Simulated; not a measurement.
**How Si3N4 relaxes around defects on Si sites**

Host: Si3N4 (space group P6_3/m), a cell from the COD. Each run holds one defect in a supercell and relaxes the ions at the host's lattice; DFT with the program (plane waves and PAW, scalar-relativistic, PBE). Charged cells have a uniform background.

(1) Which defects push their neighbours away, and which pull them in?

Answers

(1) 

| defect | cell charge | atoms in the cell | neighbours in the host (Å) | after relaxing (Å) | change (%) | gap on the mesh (eV) |
| --- | --- | --- | --- | --- | --- | --- |
| P for Si | +1 | 42 | 4 N at 1.73 | 1.66 | -4.1 | 3.9 |
| Ti for Si | 0 | 42 | 4 N at 1.73 | 1.87 | +7.9 | 2.6 |
| V for Si | +1 | 42 | 4 N at 1.73 | 1.80 | +3.5 | 1.2 |
| Ge for Si | 0 | 42 | 4 N at 1.73 | 1.82 | +4.9 | 4.3 |
| As for Si | 0 | 42 | 4 N at 1.73 | 1.87–1.91 | +8.9 | none |
| Zr for Si | 0 | 42 | 4 N at 1.73 | 1.97–2.01 | +14.8 | 3.5 |
| Hf for Si | 0 | 42 | 4 N at 1.73 | 1.97–1.99 | +14.1 | 3.9 |

The neighbours move outwards for Ti for Si, V for Si (+1), Ge for Si, As for Si, Zr for Si and Hf for Si. They move inwards for P for Si (+1). The widest shell is that of Zr for Si (+14.8 %), the tightest that of P for Si (+1) (-4.1 %). Over the substituted atoms the rank correlation of the mean distance with the covalent radius of the new atom is 0.74; the charge of the cells differs too.

The perfect cells hold 42 atoms, so the defects feel their images. No gap above 0.1 eV remains in the cell of As for Si, so the state there may be spread over the cell or only partly filled; the count of electrons, a small gap of the host in PBE or the small cell can cause that. The calculated pressure of the neutral cells reaches 13 GPa. The atoms started on their sites, so minima off the site may be missed. Runs in which the defect rebuilt its surroundings (a neighbour moved by more than 0.75 Å, or the shell split) are left out, so the table shows the tamer cases.

Run times: 7 timed runs behind this (inputs of 42 atoms) took 3 to 15 min of wall time each (median 5.5 min), on 1 to 4 threads of various Arm Neoverse and Intel Xeon processors. Launch command of the longest: `dft run input.yaml --threads 1 --pin off --max-ram 3072MiB --backend cpu --events-out ev --progress --plain --runs-dir out`. The machines were shared with other jobs. The program was a development build.
